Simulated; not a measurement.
Could TiAl2 exist in this structure?

Plane-wave DFT with scalar-relativistic PAW potentials. The crystal relaxes under PBE to Cmmm with a = 3.933 Å, b = 12.149 Å, c = 4.008 Å, 15.96 Å³/atom. No spin polarisation.

```yaml
crystal:
  lattice:
    - [1.96664, -6.07474, 0.00000]
    - [1.96664, 6.07474, 0.00000]
    - [0.00000, 0.00000, 4.00775]
  atoms:
    - { symbol: Ti, position: [0.65602, 0.34398, 0.00000] }
    - { symbol: Ti, position: [0.34398, 0.65602, 0.00000] }
    - { symbol: Al, position: [0.00000, 0.00000, 0.00000] }
    - { symbol: Al, position: [0.82709, 0.17291, 0.50000] }
    - { symbol: Al, position: [0.17291, 0.82709, 0.50000] }
    - { symbol: Al, position: [0.50000, 0.50000, 0.50000] }
```

Question: Test it against the elements, against displacements at the zone centre and against strain.

Answer:
- Energy over the elements: -0.427 eV/atom (PBE, standard states in the same functional, gases uncorrected)
- Optical modes at Γ: all 15 real, 220 to 356 cm⁻¹ (PBEsol, no gap at this level, so no LO-TO term)
- Least eigenvalue of the elastic tensor: 85 GPa (PBEsol, smearing 0.15 eV on a cell relaxed with it; where the run has no gap this value hangs on mesh and smearing)

It passes all three tests. So it is a local minimum against everything tried and bound against the elements. Modes at other wave vectors, other structures and decomposition into other compounds weren't tested here. The modes and the tensor belong to cells relaxed at their own level (15.58 Å³/atom for the tensor), not to the cell shown.

Time and hardware: 6 of the runs behind this took 0.42 s to 5.6 min of wall time each (median 5.3 s), on 1 to 4 threads of Intel Xeon Platinum 8259CL (Skylake/Cascade Lake) or Intel Xeon at 2.5 GHz (Skylake/Cascade Lake), where recorded. Among them: PBE cell relaxation (6 atoms), 4.3 min on one thread; PBEsol phonon run, 5.6 min on 2 threads. This isn't a like-for-like benchmark. Some hosts were shared, so the times are rough. The program was a development build.
